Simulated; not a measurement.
# Structure optimisation: hafnium, hcp

These are results of DFT, RPBE, plane waves (420 eV) with PAW, scalar-relativistic, not measurements. (PAW data from PBE, frozen cores regenerated.)

k-point mesh 11×11×6, Fermi-Dirac smearing 0.1 eV, no spin polarisation. Cell and atoms relax.

Starting structure:

```yaml
crystal:
  lattice:
    - [3.1966985242, 0.0, 0.0]
    - [-1.5983492621, 2.7684221302, 0.0]
    - [0.0, 0.0, 5.0578]
  atoms:
    - { symbol: Hf, position: [0.3333333333, 0.6666666667, 0.25] }
    - { symbol: Hf, position: [0.6666666667, 0.3333333333, 0.75] }
hamiltonian:
  xc: rpbe
  pseudopotentials:
    kind: paw
    paw:
      Hf: "pseudopotentials/Hf.paw"
basis:
  ecutwfc: 420
  fft_grid_basis: typed
kpoints:
  mp_grid: { grid: [11, 11, 6], shift: [0, 0, 0] }
magnetization:
  spin_polarized: false
scf:
  occupations: { method: fermi_dirac, width: 0.1 }
relax:
  max_steps: 60
  f_tol: 0.01
  cell: {}
```

**Question.** What cell does the relaxation end in?

**Answer.** P6_3/mmc with a = 3.233 Å, c = 5.118 Å (c/a = 1.583); 23.17 Å³ per atom against 22.38 at the start (3.5 %).

**Question.** How much energy does the relaxation gain?

**Answer.** 8.9 meV per atom.

A run of the RPBE relaxation behind this (2 atoms in its input) took 4.9 s (wall time) on 4 threads (processor not recorded). The program was a development build.
